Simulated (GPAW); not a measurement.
CuI (Marshite):

```
I Cu
1.0
     0.00000    3.03150    3.03150
     3.03150    0.00000    3.03150
     3.03150    3.03150    0.00000
I Cu
1 1
Direct
  0.00000 0.00000 0.00000
  0.75000 0.75000 0.75000
```

* Program: GPAW 26.7.0
* Task: relaxation of cell and atoms
* Functional: PBEsol
* Dispersion: D3
* Potentials or basis: PAW data sets generated in the run's folder for this functional
* Cutoff: 600 eV
* Basis: pw
* k mesh: 8 × 8 × 8
* Occupations: fermi-dirac, width 0.05 eV
* Spin: no spin polarisation

At the start: pressure -3.5 GPa; volume 27.86 Å³/atom.

Q: Where does the relaxation end?

A: Over 4 steps the energy falls by 24.4 meV/atom and the volume is 25.78 Å³/atom (-7.5 %); space group F-43m (No. 216, to 0.05 Å).

Step by step:
```csv
step,energy change (eV),largest force (eV/Å),pressure (GPa),volume (Å³)
1,0.0000,0.0000,-3.52,55.72
2,-0.0147,0.0000,-3.04,54.99
3,-0.0478,0.0000,0.54,51.00
4,-0.0489,0.0000,-0.06,51.55
```

Final structure:
```cif
data_structure
_symmetry_space_group_name_H-M 'P 1'
_symmetry_Int_Tables_number 1
_cell_length_a 4.1775
_cell_length_b 4.1775
_cell_length_c 4.1775
_cell_angle_alpha 60.000
_cell_angle_beta 60.000
_cell_angle_gamma 60.000
_cell_volume 51.55
loop_
_atom_site_label
_atom_site_type_symbol
_atom_site_fract_x
_atom_site_fract_y
_atom_site_fract_z
_atom_site_occupancy
I1 I 0.00000 0.00000 0.00000 1
Cu1 Cu 0.75000 0.75000 0.75000 1
```

Caveat: with this Cu data set, volumes or pressures lay over 1.5 % or 2 GPa off other programs in two to four cells of ten; the real-space grid changes only in steps as the cell moves.

Cost: the PBEsol+D3 cell relaxation behind this (2 atoms in its input) needed 83 s of wall time on one thread of AMD EPYC 7R43 (Zen 3). The host was shared with other jobs, which can slow a run.
